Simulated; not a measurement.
Crystal: TaRu.

```xyz
2
Lattice="3.0530 0.0000 0.0000 0.0000 3.0530 0.0000 0.0000 0.0000 3.3890" Properties=species:S:1:pos:R:3 pbc="T T T"
Ta    1.5265    1.5265    1.6945
Ru    0.0000    0.0000    0.0000
```

- Program: an electronic-structure code
- Task: relaxation of cell and atoms
- Functional: HSE03
- Potentials or basis: built-in PAW
- Cutoff: 420 eV (not typed: the program's choice for these potentials)
- k mesh: 5 × 5 × 4
- Occupations: fermi-dirac, width 0.05 eV
- Spin: no spin polarisation

At the start: volume 15.79 Å³/atom.

Task: How do energy, volume and symmetry change on relaxing?

Result: It ends after 5 steps and the volume is 15.66 Å³/atom (-0.9 %); space group P4/mmm (No. 123, to 0.05 Å).

The path:
```tsv
step	energy change (eV)	largest force (eV/Å)	volume (Å³)
1	0.0000	0.0000	31.59
2	-0.0051	0.0000	31.29
3	-0.0060	0.0000	31.33
4	-0.0060	0.0000	31.32
5	-0.0058	0.0000	31.32
```

Final structure:
```
CELL_PARAMETERS angstrom
3.03062 0.00000 0.00000
0.00000 3.03062 0.00000
0.00000 0.00000 3.40987
ATOMIC_POSITIONS crystal
Ta 0.50000 0.50000 0.50000
Ru 0.00000 0.00000 0.00000
```

Caveat: the k mesh is coarse (spacing up to 0.46 Å⁻¹), so the values aren't converged, least of all with exact exchange; the plane-wave basis is chosen anew once the cell has moved, so the energies of steps on either side of that aren't comparable; the PAW data sets come from PBE, with cores solved anew for the run's functional, which leaves a small shift of forces and pressure.

Run time: the HSE03 cell relaxation behind this (2 atoms in its input) took 36 s of wall time on one NVIDIA H100 GPU, with 2 threads of AMD EPYC 7R13 (Zen 3). The host was shared, and the program was a development build.
